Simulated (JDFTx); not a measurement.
BaO:

```xyz
2
Lattice="0.0000 2.7500 2.7500 2.7500 0.0000 2.7500 2.7500 2.7500 0.0000" Properties=species:S:1:pos:R:3 pbc="T T T"
Ba    0.0000    0.0000    0.0000
O     2.7500    2.7500    2.7500
```

A run of JDFTx 1.7.0 (patched build) on this cell left the log below. Logs are shortened: lines on timing, memory, paths and dates and some standing lists are left out, and cuts for length are marked.

```text
*************** JDFTx 1.7.0 (patched build) ***************

Input parsed successfully to the following command list (including defaults):
[... the input with its defaults ...]

---------- Initializing the Grid ----------
R =
[            0      5.19675      5.19675  ]
[      5.19675            0      5.19675  ]
[      5.19675      5.19675            0  ]
unit cell volume = 280.689
G =
[  -0.604531   0.604531   0.604531  ]
[   0.604531  -0.604531   0.604531  ]
[   0.604531   0.604531  -0.604531  ]
Minimum fftbox size, Smin = [  64  64  64  ]
Chosen fftbox size, S = [  64  64  64  ]

---------- Initializing tighter grid for wavefunction operations ----------
R =
[            0      5.19675      5.19675  ]
[      5.19675            0      5.19675  ]
[      5.19675      5.19675            0  ]
unit cell volume = 280.689
G =
[  -0.604531   0.604531   0.604531  ]
[   0.604531  -0.604531   0.604531  ]
[   0.604531   0.604531  -0.604531  ]
Minimum fftbox size, Smin = [  44  44  44  ]
Chosen fftbox size, S = [  48  48  48  ]

---------- Exchange Correlation functional ----------
Initalized PBEsol GGA exchange.
Initalized PBEsol GGA correlation.

---------- Setting up pseudopotentials ----------
Width of ionic core gaussian charges (only for fluid interactions / plotting) set to 0

Reading pseudopotential file 'pseudo/Ba.upf':
  'Ba' pseudopotential, 'PBESOL' functional
  Generated using ONCVPSP code by D. R. Hamann
  10 valence electrons, 3 orbitals, 6 projectors, 1001 radial grid points, with lMax = 2
    5S    l: 0   occupation:  2.0   eigenvalue: -1.238581
    5P    l: 1   occupation:  6.0   eigenvalue: -0.688736
    6S    l: 0   occupation:  2.0   eigenvalue: -0.119319
  Core radius for overlap checks: 2.08 bohrs.

Reading pseudopotential file 'pseudo/O.upf':
  'O' pseudopotential, 'PBESOL' functional
  Generated using ONCVPSP code by D. R. Hamann
  6 valence electrons, 2 orbitals, 5 projectors, 936 radial grid points, with lMax = 2
    2S    l: 0   occupation:  2.0   eigenvalue: -0.874950
    2P    l: 1   occupation:  4.0   eigenvalue: -0.329796
  Core radius for overlap checks: 1.39 bohrs.

Initialized 2 species with 2 total atoms.

Folded 50 k-points by 1x1x1 to 50 k-points.

---------- Setting up k-points, bands, fillings ----------
No reducable k-points.
Computing the number of bands and number of electrons
Calculating initial fillings.
nElectrons:  16.000000   nBands: 14   nStates: 50

----- Setting up reduced wavefunction bases (one per k-point) -----
average nbasis = 3652.280 , ideal nbasis = 3649.158

---------- Setting up ewald sum ----------
Optimum gaussian width for ewald sums = 2.360272 bohr.
Real space sum over 1331 unit cells with max indices [  5  5  5  ]
Reciprocal space sum over 2197 terms with max indices [  6  6  6  ]

---------- Allocating electronic variables ----------
Reading n from file 'run.n' ... done
Initializing wave functions:  linear combination of atomic orbitals
Note: number of bands (14) exceeds available atomic orbitals (9)

----------- Band structure minimization -------------
Minimization will be done independently for each quantum number.

---- Minimization of quantum number:     0  [ +0.0000000 +0.0000000 +0.0000000 ]  0.040000000 ----
BandDavidson: Iter:   0  Eband: +0.192672876088224
BandDavidson: Iter:   1  Eband: +0.143621684329073  dEband: -4.905119e-02
BandDavidson: Iter:   2  Eband: +0.128430419813968  dEband: -1.519126e-02
BandDavidson: Iter:   3  Eband: +0.121542265724353  dEband: -6.888154e-03
[... 638 lines of inner loops ...]
BandDavidson: Iter:   9  Eband: +0.138765288749270  dEband: -1.441046e-06
BandDavidson: Iter:  10  Eband: +0.138764856480653  dEband: -4.322686e-07
BandDavidson: Converged (dEband<1.000000e-06)
	FillingsUpdate:  mu: +0.357358375  nElectrons: 16.000000

Dumping 'bands.eigStats' ...
	eMin: -0.626439 at state 20 ( [ +0.000000 +0.000000 +0.000000 ] spin 0 )
	HOMO: +0.323204 at state 49 ( [ +0.500000 +0.000000 +0.500000 ] spin 0 )
	mu  : +0.357358
	LUMO: +0.390500 at state 49 ( [ +0.500000 +0.000000 +0.500000 ] spin 0 )
	eMax: +0.765639 at state 47 ( [ -0.416667 +0.166667 -0.416667 ] spin 0 )
	HOMO-LUMO gap: +0.067296
	Optical gap  : +0.067296 at state 49 ( [ +0.500000 +0.000000 +0.500000 ] spin 0 )
Done!
[note: mu, HOMO and LUMO in a band run belong to the points of the path alone and aren't those of the crystal]
```

Q: Write the input and the command behind it.

A: Band structure with PBEsol, no spin polarisation. The files as run (others can give the same):

bands.in
```
include BaO.lattice
coords-type Lattice
include BaO.ionpos

ion-species pseudo/Ba.upf
ion-species pseudo/O.upf
elec-cutoff 42 336
elec-ex-corr gga-PBEsol
elec-smearing Fermi 0.0018374661
elec-n-bands 14
electronic-minimize nIterations 30 energyDiffThreshold 1e-06
davidson-band-ratio 1.3
forces-output-coords Cartesian
include path.kpoints
symmetries none
fix-electron-density run.$VAR

dump-name bands.$VAR
dump End Ecomponents EigStats BandEigs Kpoints Forces
```

BaO.lattice
```
lattice \
    0.0000000000     5.1967468427     5.1967468427 \
    5.1967468427     0.0000000000     5.1967468427 \
    5.1967468427     5.1967468427     0.0000000000
```

BaO.ionpos
```
ion Ba     0.0000000000     0.0000000000     0.0000000000 1
ion O      0.5000000000     0.5000000000     0.5000000000 1
```

path.kpoints
```
kpoint +0.0000000000 +0.0000000000 +0.0000000000 0.020000000000
kpoint +0.0714285714 +0.0000000000 +0.0714285714 0.020000000000
kpoint +0.1428571429 +0.0000000000 +0.1428571429 0.020000000000
kpoint +0.2142857143 +0.0000000000 +0.2142857143 0.020000000000
kpoint +0.2857142857 +0.0000000000 +0.2857142857 0.020000000000
kpoint +0.3571428571 +0.0000000000 +0.3571428571 0.020000000000
kpoint +0.4285714286 +0.0000000000 +0.4285714286 0.020000000000
kpoint +0.5000000000 +0.0000000000 +0.5000000000 0.020000000000
kpoint +0.5000000000 +0.0833333333 +0.5833333333 0.020000000000
kpoint +0.5000000000 +0.1666666667 +0.6666666667 0.020000000000
kpoint +0.5000000000 +0.2500000000 +0.7500000000 0.020000000000
kpoint +0.4375000000 +0.3125000000 +0.7500000000 0.020000000000
kpoint +0.3750000000 +0.3750000000 +0.7500000000 0.020000000000
kpoint +0.3281250000 +0.3281250000 +0.6562500000 0.020000000000
kpoint +0.2812500000 +0.2812500000 +0.5625000000 0.020000000000
kpoint +0.2343750000 +0.2343750000 +0.4687500000 0.020000000000
kpoint +0.1875000000 +0.1875000000 +0.3750000000 0.020000000000
kpoint +0.1406250000 +0.1406250000 +0.2812500000 0.020000000000
kpoint +0.0937500000 +0.0937500000 +0.1875000000 0.020000000000
kpoint +0.0468750000 +0.0468750000 +0.0937500000 0.020000000000
kpoint +0.0000000000 +0.0000000000 +0.0000000000 0.020000000000
kpoint +0.0833333333 +0.0833333333 +0.0833333333 0.020000000000
kpoint +0.1666666667 +0.1666666667 +0.1666666667 0.020000000000
kpoint +0.2500000000 +0.2500000000 +0.2500000000 0.020000000000
kpoint +0.3333333333 +0.3333333333 +0.3333333333 0.020000000000
kpoint +0.4166666667 +0.4166666667 +0.4166666667 0.020000000000
kpoint +0.5000000000 +0.5000000000 +0.5000000000 0.020000000000
kpoint +0.5250000000 +0.4500000000 +0.5250000000 0.020000000000
kpoint +0.5500000000 +0.4000000000 +0.5500000000 0.020000000000
kpoint +0.5750000000 +0.3500000000 +0.5750000000 0.020000000000
kpoint +0.6000000000 +0.3000000000 +0.6000000000 0.020000000000
kpoint +0.6250000000 +0.2500000000 +0.6250000000 0.020000000000
kpoint +0.5625000000 +0.2500000000 +0.6875000000 0.020000000000
kpoint +0.5000000000 +0.2500000000 +0.7500000000 0.020000000000
kpoint +0.5000000000 +0.2916666667 +0.7083333333 0.020000000000
kpoint +0.5000000000 +0.3333333333 +0.6666666667 0.020000000000
kpoint +0.5000000000 +0.3750000000 +0.6250000000 0.020000000000
kpoint +0.5000000000 +0.4166666667 +0.5833333333 0.020000000000
kpoint +0.5000000000 +0.4583333333 +0.5416666667 0.020000000000
kpoint +0.5000000000 +0.5000000000 +0.5000000000 0.020000000000
kpoint +0.4791666667 +0.4791666667 +0.5416666667 0.020000000000
kpoint +0.4583333333 +0.4583333333 +0.5833333333 0.020000000000
kpoint +0.4375000000 +0.4375000000 +0.6250000000 0.020000000000
kpoint +0.4166666667 +0.4166666667 +0.6666666667 0.020000000000
kpoint +0.3958333333 +0.3958333333 +0.7083333333 0.020000000000
kpoint +0.3750000000 +0.3750000000 +0.7500000000 0.020000000000
kpoint +0.6250000000 +0.2500000000 +0.6250000000 0.020000000000
kpoint +0.5833333333 +0.1666666667 +0.5833333333 0.020000000000
kpoint +0.5416666667 +0.0833333333 +0.5416666667 0.020000000000
kpoint +0.5000000000 +0.0000000000 +0.5000000000 0.020000000000
```

Potentials or basis: PseudoDojo-SR-PBEsol-0.4.1-standard.
Run with:
```bash
$ jdftx -c 1 -i bands.in -o bands.out
```

Caveat: this release of the barium file is off; spin-orbit coupling is left out, which moves the levels of the heavy elements.

The PBEsol band structure behind this (2 atoms in its input) needed 18 s of wall time on one thread of Intel Xeon 6975P-C (Granite Rapids). The host was shared, so the time is rough.
